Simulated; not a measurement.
**Calculated gradients around a point defect for WS2 with Br replacing S**

Defect: Br replacing S, cell charge +1, 24 atoms; a supercell of WS2 (space group P6_3/mmc) built from an entry of the Crystallography Open Database (COD), with the ions relaxed around the defect (PBE).

```cif
data_W8S15Br
_symmetry_space_group_name_H-M 'P3m1'
_symmetry_Int_Tables_number 156
_cell_length_a 6.3600
_cell_length_b 6.3600
_cell_length_c 12.5000
_cell_angle_alpha 90.000
_cell_angle_beta 90.000
_cell_angle_gamma 120.000
loop_
_atom_site_label
_atom_site_type_symbol
_atom_site_symmetry_multiplicity
_atom_site_Wyckoff_symbol
_atom_site_fract_x
_atom_site_fract_y
_atom_site_fract_z
W1 W 1 a 0.0000 0.0000 0.2495
W2 W 3 d 0.9996 0.4998 0.2495
W5 W 3 d 0.1689 0.8311 0.7519
W8 W 1 c 0.6667 0.3333 0.7529
Br Br 1 a 0.0000 0.0000 0.6078
S10 S 3 d 0.9989 0.4995 0.6265
S13 S 3 d 0.1666 0.8334 0.1241
S16 S 1 c 0.6667 0.3333 0.1239
S17 S 1 a 0.0000 0.0000 0.8743
S18 S 3 d 0.0028 0.5014 0.8788
S21 S 3 d 0.1669 0.8331 0.3747
S24 S 1 c 0.6667 0.3333 0.3750
```

One atom of each set is listed.

All values are calculated (DFT, PBE, plane waves and PAW, scalar-relativistic, 420 eV cutoff, Γ-centred 4×4×2 k-points, Fermi–Dirac smearing 0.01 eV, cell charge +1), not measured.

C_Q = eQV_zz/h, which is 24.18 MHz for Q = 1 b and V_zz = 10²¹ V/m²; η = (V_xx − V_yy)/V_zz.

Moments used: Q(79Br) = 308.7 mb; Q(33S) = -69.40 mb. A dash for C_Q marks nuclei without such a moment.

The last gradient column comes from a run on the pure host: its own cell of 6 atoms at the same lattice, PBE, 12×12×3 k-points, ions relaxed with PBE. Small differences can come from the two k-meshes.

Q: What gradients do the nuclei at and around the defect feel?

A: The run is not spin-polarised.

```json
{"site": "Br", "atoms alike": "1", "distance (Å)": "0.00", "V_zz (10²¹ V/m²)": "6.51", "η": "0.00", "C_Q (MHz)": "48.6", "V_zz (η) in the pure host": "S -4.57 (0.00)"}
{"site": "W5", "atoms alike": "3", "distance (Å)": "2.59", "V_zz (10²¹ V/m²)": "-21.4", "η": "0.79", "C_Q (MHz)": "–", "V_zz (η) in the pure host": "-17.56 (0.00)"}
{"site": "S10", "atoms alike": "3", "distance (Å)": "3.19", "V_zz (10²¹ V/m²)": "-4.44", "η": "0.19", "C_Q (MHz)": "7.44", "V_zz (η) in the pure host": "-4.57 (0.00)"}
{"site": "S17", "atoms alike": "1", "distance (Å)": "3.33", "V_zz (10²¹ V/m²)": "-4.32", "η": "0.00", "C_Q (MHz)": "7.25", "V_zz (η) in the pure host": "-4.57 (0.00)"}
{"site": "S21", "atoms alike": "3", "distance (Å)": "3.45", "V_zz (10²¹ V/m²)": "-4.06", "η": "0.00", "C_Q (MHz)": "6.81", "V_zz (η) in the pure host": "-4.57 (0.00)"}
{"site": "W8", "atoms alike": "1", "distance (Å)": "4.10", "V_zz (10²¹ V/m²)": "-18.73", "η": "0.00", "C_Q (MHz)": "–", "V_zz (η) in the pure host": "-17.56 (0.00)"}
{"site": "W1", "atoms alike": "1", "distance (Å)": "4.48", "V_zz (10²¹ V/m²)": "-17.20", "η": "0.00", "C_Q (MHz)": "–", "V_zz (η) in the pure host": "-17.56 (0.00)"}
{"site": "S18", "atoms alike": "3", "distance (Å)": "4.65", "V_zz (10²¹ V/m²)": "-5.18", "η": "0.34", "C_Q (MHz)": "8.70", "V_zz (η) in the pure host": "-4.57 (0.00)"}
{"site": "S24", "atoms alike": "1", "distance (Å)": "4.69", "V_zz (10²¹ V/m²)": "-4.22", "η": "0.00", "C_Q (MHz)": "7.08", "V_zz (η) in the pure host": "-4.57 (0.00)"}
{"site": "W2", "atoms alike": "3", "distance (Å)": "5.49", "V_zz (10²¹ V/m²)": "-17.18", "η": "0.00", "C_Q (MHz)": "–", "V_zz (η) in the pure host": "-17.56 (0.00)"}
{"site": "S16", "atoms alike": "1", "distance (Å)": "7.08", "V_zz (10²¹ V/m²)": "-4.29", "η": "0.00", "C_Q (MHz)": "7.20", "V_zz (η) in the pure host": "-4.57 (0.00)"}
```

The nearest sites are listed, then the nearest (where missing) and the farthest of each element: 11 of 12 sites, with |V_zz| up to 4.33 on the others.

Against the pure host, among the host's own atoms, the gradient tensor moves most on W5 at 2.59 Å, by 19.51 along its most changed direction (V_zz from -17.56 to -21.4); on S16, the farthest listed (7.08 Å), it moves by 0.28.

Away from the defect V_zz changes steadily on W from -21.4 at 2.59 Å to -17.18 at 5.49 Å.

The impurity has 3 W at 2.59 Å.

The defect repeats with the cell of 24 atoms, so it feels its images. S10, W8, S18, S24, W2 and S16 lie about as near to a second image as to the first, so V_zz and η there (zeros too) aren't those beside a lone defect. The relaxation keeps the site symmetry 3m of the start, so the impurity can move only along its axis; a start off the site could end lower. A uniform background compensates the cell's charge. Without spin–orbit coupling the gradients at and beside W can be off by some per cent, at some sites by far more.

The relaxation (6 steps) took 2.6 min of wall time (2.6 min of CPU time) and 1.1 GiB at its peak, on 1 thread of Intel Xeon Platinum 8488C (Sapphire Rapids) (x86_64; 4 cores open to the job, memory cap 3.0 GiB, no GPU), a shared host with a load of 0.6 a core.
